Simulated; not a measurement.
Runs of the program on CuCl2. It takes space group I4/mmm (No. 139, tetragonal). The conventional cell has a = 4.510 Å, b = 4.510 Å, c = 13.720 Å, α = 90.00°, β = 90.00°, γ = 90.00°. Cu (site symmetry 4/mmm) has 4 Cl at 2.25 Å as nearest neighbours. Cl (site symmetry mmm) is surrounded by 2 Cu at 2.25 Å. Measurements of this composition are mostly on another form, of space group No. 12.

```csv
task,level,k mesh,points for each segment of the path,screening (1/Å),share of exact exchange,mesh quality,gap on the mesh (eV),pressure (GPa)
band structure,BLYP,8 × 8 × 8,14,-,-,not flagged,none,(a)
single point,HSE06 form with a typed share of exact exchange,4 × 4 × 4,-,0.15,0.25,coarse,none,-
single point,HSE06 form with a typed share of exact exchange,4 × 4 × 4,-,0.4,0.25,coarse,none,-
single point,HSE06 form with a typed share of exact exchange,4 × 4 × 4,-,0.2,0.25,coarse,none,-
single point,HSE06 form with a typed share of exact exchange,4 × 4 × 4,-,0.1,0.25,coarse,none,-
band structure,LDA,8 × 8 × 8,14,-,-,not flagged,none,-1.9
band structure,PBEsol,8 × 8 × 8,14,-,-,not flagged,none,-0.9
```

Alike in all rows: potentials or basis built-in PAW; no spin polarisation; cell as given; cutoff (eV) 420; smearing fermi-dirac 0.05 eV.

**Question.** Estimate the missing entries.

**Answer.** (a) 1.5.

Caveats: some runs use coarse meshes; an odd number of electrons without spin polarisation forces a metal; a magnetic or distorted state may lie lower; the run has no spin polarisation; the PAW data sets come from PBE, with cores solved anew for the run's functional, which leaves a small shift of forces and pressure; semilocal functionals often make such compounds metallic where correlation or magnetic order opens a gap, which also shifts bond lengths (some runs); the potentials were made for another functional, which shifts forces and pressure (some runs).

A k mesh can miss the band edges.

A gap of «none» marks a metal or a gap under the smearing width.

Not every run made on this cell is shown here.

Cost: 7 timed runs behind this (inputs of 3 atoms) needed 9.4 to 92 s of wall time each (median 66 s), on 2 threads of Arm Neoverse V2 or Intel Xeon at 2.7 GHz. Of these: LDA band structure, 9.4 s; PBEsol band structure, 9.4 s; BLYP band structure, 10 s. Launch command: `dft run input.yaml --threads 2 --pin off --max-ram 5632MiB --backend cpu --events-out ev --progress --plain --runs-dir out`. This isn't a like-for-like benchmark. The hosts were shared with other jobs. The program was a development build.
